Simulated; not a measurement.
LaN: the effect of target pressure

Crystal: LaN.

```
La N
1.0
     4.45848    0.00000    0.00000
     0.00000    4.45848    0.00000
     0.00000    0.00000    3.75611
La N
2 2
Cartesian
  0.0000 2.2292 2.7739
  2.2292 0.0000 0.9822
  0.0000 0.0000 0.0000
  2.2292 2.2292 0.0000
```

The cell comes from a database or a generator and needn't be the stable form of this composition.

Alike in all runs:

| Property | Result |
| --- | --- |
| Program | unnamed code |
| Task | relaxation of cell and atoms |
| Functional | PBEsol |
| Potentials or basis | built-in PAW |
| Cutoff | 420 eV (not typed: the program's choice for these potentials) |
| k mesh | 6 × 6 × 7 |
| Occupations | fermi-dirac, width 0.05 eV |
| Spin | no spin polarisation |

Each run relaxes the cell or the atoms first.

```csv
target pressure,relaxed volume (Å³/atom),gap on the mesh (eV)
0 GPa,?,?
2 GPa,16.86,1.16
5 GPa,16.24,0.95
10 GPa,15.47,0.68
20 GPa,14.41,0.29
30 GPa,13.65,none
```

Q: What does the run with target pressure 0 GPa give?

A: Relaxed volume 17.40 Å³/atom; gap on the mesh 1.34 eV.

Worked out: In Murnaghan's law V^(-B') rises as a straight line in P. The other rows fit best with B' = 5.0, V0 = 17.34 Å³/atom and B0 = 65 GPa, which gives 17.34 Å³/atom at 0 GPa, against the run's 17.40.

Caveats: the plane-wave basis is chosen anew once the cell has moved, so the energies of steps on either side of that aren't comparable; the PAW data sets come from PBE, with cores solved anew for the run's functional, which leaves a small shift of forces and pressure; odd divisions of the mesh miss points on the zone boundary, where band edges often lie, so the gap on the mesh can be too wide (some runs); spin-orbit coupling is left out, which moves the levels of the heavy elements (some runs); the volume moved by over 15 % (some runs).

A k mesh can miss the band edges.

A gap of «none» marks a metal or a gap under the smearing width.

Cost: 6 timed runs behind this (PBEsol cell relaxation; inputs of 4 atoms) took 20 to 26 s of wall time each (median 25 s), on 2 threads of Arm Neoverse V1. Launch command: `dft run input.yaml --threads 2 --pin off --max-ram 5632MiB --backend cpu --events-out ev --progress --plain --runs-dir out`. The hosts were shared, so the times are rough. The program was a development build.
